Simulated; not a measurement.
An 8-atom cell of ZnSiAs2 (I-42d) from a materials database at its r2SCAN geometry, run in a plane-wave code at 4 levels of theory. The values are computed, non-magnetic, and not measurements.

The LDA input:
```yaml
crystal:
  lattice:
    - [-2.8022015709, 2.8022015709, 5.4649847226]
    - [2.8022015709, -2.8022015709, 5.4649847226]
    - [2.8022015709, 2.8022015709, -5.4649847226]
  atoms:
    - { symbol: Zn, position: [0.0, 0.0, 0.0] }
    - { symbol: Zn, position: [0.75, 0.25, 0.5] }
    - { symbol: Si, position: [0.5, 0.5, 0.0] }
    - { symbol: Si, position: [0.25, 0.75, 0.5] }
    - { symbol: As, position: [0.875, 0.8621413945, 0.4871413945] }
    - { symbol: As, position: [0.1378586055, 0.625, 0.0128586055] }
    - { symbol: As, position: [0.6121413945, 0.125, 0.9871413945] }
    - { symbol: As, position: [0.375, 0.3878586055, 0.5128586055] }
kpoints:
  mp_grid: { grid: [6, 6, 6] }
  band_path:
    path:
      - [0.0, 0.0, 0.0]
      - [0.0, 0.0, 0.5]
      - [0.25, 0.25, 0.25]
      - [0.0, 0.5, 0.0]
      - [0.5, 0.5, -0.5]
      - [0.3157295787, 0.6842704213, -0.3157295787]
      - [-0.3157295787, 0.3157295787, 0.3157295787]
      - [-0.1314591574, 0.1314591574, 0.5]
      - [0.5, 0.5, -0.1314591574]
    npoints: 1
hamiltonian:
  xc: lda
scf:
  occupations: { method: fixed }
  n_extra_bands: 6
output:
  forces: true
  stress: true
  eigenvalues: true
```

Main results, then, where recorded, the levels near the gap in eV from the Fermi energy (columns number the bands from 0), one row a point of the path (Γ, X, P, N, M, S, S₀, R, G):
```
Crystal: 8 atoms, lattice volume = 171.652 Å³
Symmetry: 8 space group operations
Space group: I-42d (ITA 122)
```
```
Basis set: ecut = 420 eV, 3387 PW (Γ)
k-points: 30 of 216 (time reversal used)
SCF 1 converged in 8 iterations: F = -26805.898214 eV  dr2 = 1.30e-8
Free energy (F): -26805.898214 eV
Fermi energy:    7.671563 eV
--- Forces (eV/Å), atoms counted from 1 ---
  atom   1  Zn      0.00000      0.00000      0.00000
  atom   2  Zn      0.00000      0.00000      0.00000
  atom   3  Si      0.00000      0.00000      0.00000
  atom   4  Si      0.00000      0.00000      0.00000
  atom   5  As      0.17178      0.00000      0.00000
  atom   6  As      0.00000    -0.17178      0.00000
  atom   7  As      0.00000      0.17178      0.00000
  atom   8  As    -0.17178      0.00000      0.00000
--- Stress (GPa, compression-positive) ---
       -2.585911       0.000000       0.000000
        0.000000      -2.585911       0.000000
        0.000000       0.000000      -2.453645
  P = ⅓ Tr σ = -2.5418 GPa (-25.418 kbar)
```
```tsv
band_41	band_42	band_43	band_44	band_45	band_46	band_47	band_48
-2.413	-2.413	-0.133	-0.133	0.000	0.956	1.067	1.635
-1.871	-1.142	-1.142	-0.645	-0.645	1.123	1.123	2.641
-2.357	-1.132	-1.132	-1.025	-1.025	2.001	2.001	2.267
-2.783	-2.345	-1.804	-1.532	-0.880	2.384	2.507	2.604
-2.480	-1.938	-1.938	-1.205	-1.205	1.239	1.239	1.423
-3.006	-2.284	-2.059	-1.124	-0.692	1.379	2.394	2.613
-3.006	-2.284	-2.059	-1.124	-0.692	1.379	2.394	2.613
-2.253	-1.251	-1.251	-1.040	-1.040	1.544	1.544	3.156
-2.253	-1.251	-1.251	-1.040	-1.040	1.544	1.544	3.156
```

LDA gives a direct gap of 0.96 eV at Γ.

PBE+SOC. Against the first input these blocks differ (the band path and keys that only write files left aside):
```yaml
hamiltonian:
  xc: pbe
scf:
  occupations: { method: fermi_dirac, width: 0.02 }
  n_extra_bands: 12
magnetization:
  noncollinear: true
  spin_orbit: true
```

```
Basis set: ecut = 420 eV, 3387 PW (Γ)
k-points: 30 of 216 (time reversal used)
SCF 1 converged in 9 iterations: F = -27336.429141 eV  dr2 = 7.44e-8
Free energy (F): -27336.429141 eV
Fermi energy:    8.566878 eV
--- Forces (eV/Å), atoms counted from 1 ---
  atom   1  Zn      0.00000      0.00000      0.00000
  atom   2  Zn      0.00000      0.00000      0.00000
  atom   3  Si      0.00000      0.00000      0.00000
  atom   4  Si      0.00000      0.00000      0.00000
  atom   5  As      0.04928      0.00000      0.00000
  atom   6  As      0.00000    -0.04928      0.00000
  atom   7  As      0.00000      0.04928      0.00000
  atom   8  As    -0.04928      0.00000      0.00000
--- Stress (GPa, compression-positive) ---
        2.470937       0.000000       0.000000
        0.000000       2.470937       0.000000
        0.000000       0.000000       2.395051
  P = ⅓ Tr σ = 2.4456 GPa (24.456 kbar)
```

With PBE+SOC the gap is 1.09 eV and direct, at Γ. The mean pressure at these positions is +2.45 GPa, compression counted positive.

Question: In the first input these blocks are replaced (the band path and keys that only write files left aside):
```yaml
hamiltonian:
  xc: r2scan
```
What comes out?

Answer:
```
Basis set: ecut = 500 eV, 4363 PW (Γ)
k-points: 30 of 216 (time reversal used)
SCF 1 converged in 8 iterations: F = -27390.030628 eV  dr2 = 5.95e-8
Free energy (F): -27390.030628 eV
Fermi energy:    7.752642 eV
--- Forces (eV/Å), atoms counted from 1 ---
  atom   1  Zn      0.00000      0.00000      0.00000
  atom   2  Zn      0.00000      0.00000      0.00000
  atom   3  Si      0.00000      0.00000      0.00000
  atom   4  Si      0.00000      0.00000      0.00000
  atom   5  As      0.00323      0.00000      0.00000
  atom   6  As      0.00000    -0.00323      0.00000
  atom   7  As      0.00000      0.00323      0.00000
  atom   8  As    -0.00323      0.00000      0.00000
--- Stress (GPa, compression-positive) ---
        0.028968       0.000000       0.000000
        0.000000       0.028968       0.000000
        0.000000       0.000000       0.000430
  P = ⅓ Tr σ = 0.0195 GPa (0.195 kbar)
```
```tsv
band_41	band_42	band_43	band_44	band_45	band_46	band_47	band_48
-2.486	-2.486	-0.133	-0.133	0.000	1.432	1.657	2.029
-1.946	-1.178	-1.178	-0.667	-0.667	1.608	1.608	3.084
-2.388	-1.162	-1.162	-1.038	-1.038	2.406	2.406	2.775
-2.863	-2.378	-1.833	-1.565	-0.886	2.739	2.894	2.966
-2.513	-2.000	-2.000	-1.242	-1.242	1.606	1.606	1.782
-3.068	-2.352	-2.109	-1.149	-0.707	1.724	2.791	3.035
-3.068	-2.352	-2.109	-1.149	-0.707	1.724	2.791	3.035
-2.326	-1.285	-1.285	-1.035	-1.035	1.998	1.998	3.555
-2.326	-1.285	-1.285	-1.035	-1.035	1.998	1.998	3.555
```
The r2SCAN gap is direct at Γ: 1.43 eV. The mean stress is close to zero (0.02 GPa).

HSE06. Against the first input these blocks differ (the band path and keys that only write files left aside):
```yaml
kpoints:
  mp_grid: { grid: [4, 4, 4] }
hamiltonian:
  xc: hse06
```

```
Basis set: ecut = 420 eV, 3387 PW (Γ)
k-points: 13 of 64 (time reversal used)
SCF 1 stopped early in 3 iterations: F = -27335.768905 eV  dr2 = 1.12e-4
Exchange kernel: α = 0.2500, screened, ω = 0.2079 Å⁻¹, Wigner–Seitz truncation, v(0) = 1046.6350 eV·Å³, q-mesh 4×4×4
SCF 2 stopped early in 7 iterations: F = -27341.653067 eV  dr2 = 6.29e-6
hybrid outer 1: dexx = +4.265e-2 eV, tail = 2.63e-4 eV
SCF 3 converged in 5 iterations: F = -27341.653199 eV  dr2 = 2.16e-9
hybrid outer 2: dexx = +5.319e-6 eV, tail = 1.26e-7 eV, Δε = 3.13e-3 eV, ΔF = 1.68e-3 eV/Å
SCF 4 converged in 2 iterations: F = -27341.653199 eV  dr2 = 9.73e-10
hybrid outer 3: dexx = +2.290e-9 eV, tail = 3.44e-9 eV, Δε = 8.61e-5 eV, ΔF = 1.09e-4 eV/Å
Free energy (F): -27341.653199 eV
Fermi energy:    7.534907 eV
--- Forces (eV/Å), atoms counted from 1 ---
  atom   1  Zn      0.00000      0.00000      0.00000
  atom   2  Zn      0.00000      0.00000      0.00000
  atom   3  Si      0.00000      0.00000      0.00000
  atom   4  Si      0.00000      0.00000      0.00000
  atom   5  As    -0.15313      0.00000      0.00000
  atom   6  As      0.00000      0.15313      0.00000
  atom   7  As      0.00000    -0.15313      0.00000
  atom   8  As      0.15313      0.00000      0.00000
--- Stress (GPa, compression-positive) ---
        0.724261       0.000000       0.000000
        0.000000       0.724261       0.000000
        0.000000       0.000000       0.557634
  P = ⅓ Tr σ = 0.6687 GPa (6.687 kbar)
```
```tsv
band_41	band_42	band_43	band_44	band_45	band_46	band_47	band_48
-2.603	-2.603	-0.131	-0.131	0.000	1.774	2.079	2.428
-2.016	-1.227	-1.227	-0.701	-0.701	2.013	2.013	3.576
-2.510	-1.203	-1.203	-1.087	-1.087	2.825	2.825	3.253
-3.025	-2.459	-1.912	-1.614	-0.925	3.207	3.378	3.441
-2.675	-2.082	-2.082	-1.302	-1.302	1.951	1.951	2.143
-3.206	-2.448	-2.208	-1.191	-0.742	2.108	3.232	3.523
-3.206	-2.448	-2.208	-1.191	-0.742	2.108	3.232	3.523
-2.416	-1.337	-1.337	-1.074	-1.074	2.414	2.414	4.052
-2.416	-1.337	-1.337	-1.074	-1.074	2.414	2.414	4.052
```

HSE06 gives a direct gap of 1.77 eV at Γ. With the atoms held, the mean pressure is +0.7 GPa (compression positive). (The program warns that its thresholds are loose for a hybrid's stress.)

Small level splittings and stresses of the hybrids carry the error of their coarser meshes.

Totals of different functionals, or with and without spin-orbit coupling, can't be compared.

Only the levels marked +SOC include spin-orbit coupling.

Time and hardware: 7 timed runs behind this (inputs of 8 atoms) took 12 s to 1.8 min of wall time each (median 24 s), on 2 threads of AMD EPYC 7R13 (Zen 3), plus one NVIDIA H100 GPU for 2 of the runs. Of these: LDA single point, 12 s on 2 threads; r2SCAN single point, 24 s on 2 threads; PBE band structure, 24 s on 2 threads; PBE relaxation, 40 s on 2 threads; r2SCAN relaxation, 64 s on 2 threads; HSE06 single point, 1.8 min on one NVIDIA H100 GPU, with 2 threads. Each time covers all that its run computed. The hosts were shared with other jobs. The program was a development build.
